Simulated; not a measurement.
A (100) slab of MoC (P-6m2 (No. 187)), 10 planes, outer planes C (top) and Mo (bottom), with 10 atoms (Mo5C5) in a surface cell of A = 8.236 Å², as cut from the bulk:

```yaml
crystal:
  lattice:
    - [2.82400, 0.00000, 0.00000]
    - [0.00000, 2.91644, 0.00000]
    - [0.00000, 0.00000, 25.94477]
  atoms:
    - { symbol: Mo, position: [0.00000, 0.50000, 0.28908] }
    - { symbol: C, position: [0.50000, 0.00000, 0.32153] }
    - { symbol: Mo, position: [0.00000, 0.00000, 0.38643] }
    - { symbol: C, position: [0.50000, 0.50000, 0.41888] }
    - { symbol: Mo, position: [0.00000, 0.50000, 0.48378] }
    - { symbol: C, position: [0.50000, 0.00000, 0.51622] }
    - { symbol: Mo, position: [0.00000, 0.00000, 0.58112] }
    - { symbol: C, position: [0.50000, 0.50000, 0.61357] }
    - { symbol: Mo, position: [0.00000, 0.50000, 0.67847] }
    - { symbol: C, position: [0.50000, 0.00000, 0.71092] }
```

All numbers below come from an electronic-structure code, DFT PBE, scalar-relativistic, plane waves, PAW. Settings: cutoff 420 eV, Γ-centred mesh 12×12×1 on the computed 10-atom cell, Gaussian smearing of 0.10 eV; no spin polarisation. The cell repeats along c with a dipole correction in the vacuum.

Against the same 10 atoms in the bulk, the slab as cut lies 3.699 eV higher and the relaxed slab 3.342 eV higher.

Task: Work out the surface energy before and after relaxation.

Result: The slab has two faces, so γ = (E_slab − N·E_bulk)/(2A), the mean of both. As cut: 3.699/(2 × 8.236) = 0.2246 eV/Å², and 1 eV/Å² = 16.02 J/m², so γ = 3.60 J/m². Relaxed: 3.342/(2 × 8.236) = 0.2029 eV/Å² = 3.25 J/m². Relaxation recovers 10 % of the cost of cutting.

Task: What is the ideal work of this cut, per area?

Result: Griffith's ideal work is 2γ: 7.19 J/m² if the new faces stay rigid, 6.50 J/m² if they relax. Other cuts parallel to this plane can cost less. One thickness was run, 10 planes, so γ can still shift with it.

Wall time of the runs, where recorded: PBE single point (2 runs, 2 to 10 atoms), 15 to 87 s each; PBE cell relaxation (2 atoms), 55 s; PBE relaxation (10 atoms), 5.2 min. They ran on one thread (processor not recorded). Launch command of the longest: `dft run input.yaml --threads 1 --pin off --max-ram 3072MiB --backend cpu --events-out ev --progress --plain --runs-dir out`. Each time covers all that its run computed. The program was a development build.
